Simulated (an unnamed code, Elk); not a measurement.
**unnamed-code LAPW against Elk on Zr**

```yaml
crystal:
  lattice:
    - [0.00000, 2.25500, 2.25500]
    - [2.25500, 0.00000, 2.25500]
    - [2.25500, 2.25500, 0.00000]
  atoms:
    - { symbol: Zr, position: [0.00000, 0.00000, 0.00000] }
```

The cell is COD entry 1534901, as deposited and not checked against the literature; nothing was relaxed.

Methods: DFT, PBE, all-electron LAPW, scalar-relativistic (unnamed code); DFT, PBE, all-electron APW+lo, Dirac cores, scalar-relativistic bands (Elk 11.2.3 with local patches).

For LAPW: a Γ-centred 13×13×13 k mesh, Fermi–Dirac smearing of 0.05 eV, basis error target 0.5 meV/atom, no spin polarisation. Elk uses a Γ-centred 11×11×11 k mesh, Fermi–Dirac smearing of 0.0544 eV, R·Kmax = 8 on the mean sphere radius, lmax = 10.

Levels are in eV from the Fermi level of each run, named by the unnamed code's filling and matched by band index.

```
                                       quantity  unnamed    Elk  difference
highest filled level at U (0.625, 0.250, 0.625)  -1.376  -1.352      +0.024
  lowest empty level at U (0.625, 0.250, 0.625)   0.967   0.994      +0.027
highest filled level at L (0.500, 0.500, 0.500)  -2.966  -2.944      +0.022
  lowest empty level at L (0.500, 0.500, 0.500)   0.805   0.831      +0.026
   third empty level at L (0.500, 0.500, 0.500)   1.164   1.185      +0.021
highest filled level at X (0.500, 0.000, 0.500)  -2.226  -2.202      +0.024
  lowest empty level at X (0.500, 0.000, 0.500)   3.080   3.112      +0.032
```

Q: How closely do the listed levels (all under 8 eV) agree, and where least?

A: On average within 25 meV; the largest difference is 32 meV, for the lowest empty level at X (0.500, 0.000, 0.500). Mesh, smearing or basis can differ between the runs, so the differences give a measure of numerical error and don't rank the programs.

Wall time: unnamed code, 7.2 s, on one thread (processor not recorded). The unnamed code was a development build.
